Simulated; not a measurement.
# InP: the effect of functional

Crystal: InP.

```
In P
1.0
     0.00000    2.87068    2.87068
     2.87068    0.00000    2.87068
     2.87068    2.87068    0.00000
In P
1 1
Direct
  0.00000 0.00000 0.00000
  0.75000 0.75000 0.75000
```

The cell isn't the ideal one: volume scaled by 0.94.

Alike in all runs:

```yaml
Program: an electronic-structure code
Task: single point
Potentials_or_basis: all-electron LAPW, scalar-relativistic
Basis_error_allowed: 0.001 eV/atom
k_mesh: 8 × 8 × 8
Occupations: fermi-dirac, width 0.05 eV
Spin: no spin polarisation
```

**Question.** One run gave: gap on the mesh 0.94 eV; pressure 5.6 GPa. Which functional did it use?
A. r2SCAN
B. PBEsol
C. LDA

**Answer.** B.

```tsv
functional	cutoff	gap on the mesh (eV)	pressure (GPa)
LDA	259 eV (chosen from the basis error)	0.81	3.5
PBEsol	259 eV (chosen from the basis error)	0.94	5.6
r2SCAN	258 eV (chosen from the basis error)	1.52	7.1
```

Caveats: spin-orbit coupling is left out, which moves the levels of the heavy elements.

A k mesh can miss the band edges.

Wall times with 2 atoms in the input: LDA single point, 19 s; PBEsol single point, 19 s; r2SCAN single point, 22 s. They ran on one thread of Arm Neoverse N1. Each time covers all that its run computed. The hosts were shared, and the program was a development build.
